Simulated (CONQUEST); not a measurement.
P:

```
CELL_PARAMETERS angstrom
3.29549 0.00000 0.00000
0.00000 4.54364 0.00000
0.00000 0.00000 10.93008
ATOMIC_POSITIONS crystal
P 0.00000 0.58882 0.90414
P 0.50000 0.58882 0.40414
P 0.00000 0.41118 0.09586
P 0.50000 0.41118 0.59586
P 0.00000 0.08882 0.59586
P 0.50000 0.08882 0.09586
P 0.00000 0.91118 0.40414
P 0.50000 0.91118 0.90414
```

```yaml
Program: CONQUEST 1.3
Task: single point
Functional: PBE
Potentials_or_basis: PseudoDojo NC PBE, DZ, grid cutoff 120 Ha
k_mesh: 8 × 6 × 3
Occupations: fermi-dirac, width 0.05 eV
Spin: no spin polarisation
```

On this cell: pressure 16.8 GPa; largest force 2.590 eV/Å; band gap on the k mesh none (metal or under the smearing width).

The same run follows on a disturbed copy (atoms moved at random, drawn with an rms of 0.05 Å):

```xyz
8
Lattice="3.2955 0.0000 0.0000 0.0000 4.5436 0.0000 0.0000 0.0000 10.9301" Properties=species:S:1:pos:R:3 pbc="T T T"
P     0.0326    2.6955    9.8668
P     1.6804    2.6955    4.4018
P     0.0010    1.8815    1.0268
P     1.6487    1.8815    6.4918
P     1.6453    0.4248    1.0115
P     3.2931    0.4248    6.4766
P     1.6205    4.1163    9.9349
P     3.2682    4.1163    4.4699
```

Problem. What does the disturbed cell give?

Solution. The energy (extrapolated to zero smearing) moves by +86.8 meV/atom; pressure 19.2 GPa; largest force 3.605 eV/Å; band gap on the k mesh 0.24 eV.

Forces in eV/Å, atoms in the order of the input:
```
P   -0.887 -1.870 -2.191
P   -0.887 -1.870 -2.191
P   -0.090  1.318  2.131
P   -0.090  1.318  2.131
P    0.094 -1.357  2.990
P    0.094 -1.357  2.990
P    0.882  1.901 -2.933
P    0.882  1.901 -2.933
```

Stress tensor (GPa, compression positive):
```
22.22  2.18  0.13
 2.18 18.37  0.23
 0.13  0.23 16.89
```

Caveats: the atomic basis is small; the basis of atomic orbitals isn't converged, which shifts pressures, moduli and gaps; so large a pressure means that the cell lies far from this level's equilibrium, or that cutoff or potentials fall short (some runs); this functional lacks dispersion, which binds the layers, so the pressure and a relaxed spacing across them are unreliable (some runs); forces of over 1 eV/Å show positions far from the minimum, so gaps and moduli don't describe the material at rest (some runs); an odd mesh through Γ misses points on the zone boundary, where band edges often lie (some runs).

Of two timed runs behind this (PBE single point), the shorter needed 15 s of wall time and the longer 17 s, on one thread of AMD EPYC 9R45 (Zen 5). Launch command: `Conquest`. The hosts were shared with other jobs.
